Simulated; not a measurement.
Input of a run:

The input input.yaml:

```yaml
crystal:
  lattice:
    - [3.9935904432, 0.0, 0.0]
    - [-1.9967952216, 3.4585507761, 0.0]
    - [0.0, 0.0, 6.58610919]
  atoms:
    - { symbol: As, position: [0.6666666667, 0.3333333333, 0.8740159] }
    - { symbol: As, position: [0.3333333333, 0.6666666667, 0.3740159] }
    - { symbol: Ga, position: [0.6666666667, 0.3333333333, 0.4999841] }
    - { symbol: Ga, position: [0.3333333333, 0.6666666667, 0.9999841] }
hamiltonian:
  xc: blyp
  pseudopotentials: { kind: paw }
kpoints:
  mp_grid: { grid: [8, 8, 4] }
scf:
  occupations: { method: fermi_dirac, width: 0.05 }
output:
  forces: true
  stress: true
relax:
  f_tol: 0.01
  max_steps: 40
  cell: { stress_tol: 0.05 }
```

Potentials or basis: built-in PAW.

Run with:

```console
$ dft run input.yaml --threads 2 --pin off --max-ram 5632MiB --backend cpu --events-out ev --progress --plain --runs-dir out
```

(1) What does it give for the relaxed cell?

(2) Estimate the relaxed volume.

(3) Predict the space group after relaxing (to 0.05 Å).

## Answers

(1) a = 4.130 Å, b = 4.130 Å, c = 6.814 Å, α = 90.00°, β = 90.00°, γ = 120.00°.

(2) 25.16 Å³/atom.

(3) P6_3mc (No. 186).

Caveat: the PAW data sets come from PBE, with cores solved anew for the run's functional, which leaves a small shift of forces and pressure.

The BLYP cell relaxation behind this (4 atoms in its input) took 34 s of wall time on 2 threads of Intel Xeon at 2.5 GHz (Skylake/Cascade Lake), with a peak memory of 0.43 GiB. The host was shared, and the program was a development build.
